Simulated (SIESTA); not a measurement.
**NiH under changes of volume**

One of the cells (6.340 Å³/atom); the others are scaled copies at fixed shape and fractional positions:

```
Ni H
1.0
     0.00000    1.85085    1.85085
     1.85085    0.00000    1.85085
     1.85085    1.85085    0.00000
Ni H
1 1
Direct
  0.00000 0.00000 0.00000
  0.50000 0.50000 0.50000
```

The cell comes from a database or a generator and needn't be the stable form of this composition.

```yaml
Program: SIESTA 5.4.2
Functional: PBE
Potentials_or_basis: PseudoDojo 0.4 standard (PBE files)
Basis: DZP (energy shift 0.002 Ry)
Grid_cutoff: 800 Ry
Energy_shift: 0.002 Ry
k_mesh: 12 × 12 × 12
Occupations: fermi-dirac, width 0.05 eV
Spin: collinear spin, ferromagnetic start
Starting_moments: "[1.0, 0.0] μB"
```

| volume (Å³/atom) | energy over the lowest point (meV/atom) | pressure (GPa) |
| --- | --- | --- |
| 5.843 | 43.67 | 25.3 |
| 5.967 | 26.80 | 18.8 |
| 6.092 | 14.27 | 13.8 |
| 6.340 | ? | ? |
| 6.465 | 0.00 | -0.6 |
| 6.589 | 1.80 | -3.9 |

Q: What does the run at 6.340 Å³/atom give?

A: Energy over the lowest point 0.94 meV/atom; pressure 3.3 GPa.

Worked out: A Birch-Murnaghan fit of order 3 (a polynomial in V^(-2/3)) to the other rows has its minimum at 6.45 Å³/atom with B0 = V·E''(V) = 208 GPa and B' = 3.8. It gives 1.28 meV/atom at 6.340 Å³/atom, against the run's 0.94, and -dE/dV = 3.8 GPa, against 3.3.

Energies are extrapolated to zero smearing.

Caveats: semicore shells carry a single zeta, which can move pressures by several GPa and volumes by a few percent; the basis of atomic orbitals isn't converged, which shifts pressures, moduli and gaps.

Run times: 6 timed runs behind this (PBE single point; inputs of 2 atoms) needed 1.7 to 2.1 min of wall time each (median 1.8 min), on one thread of Arm Neoverse V2. Launch command of the longest: `siesta NiH.fdf > NiH.out 2>&1`. The hosts were shared, so the times are rough.
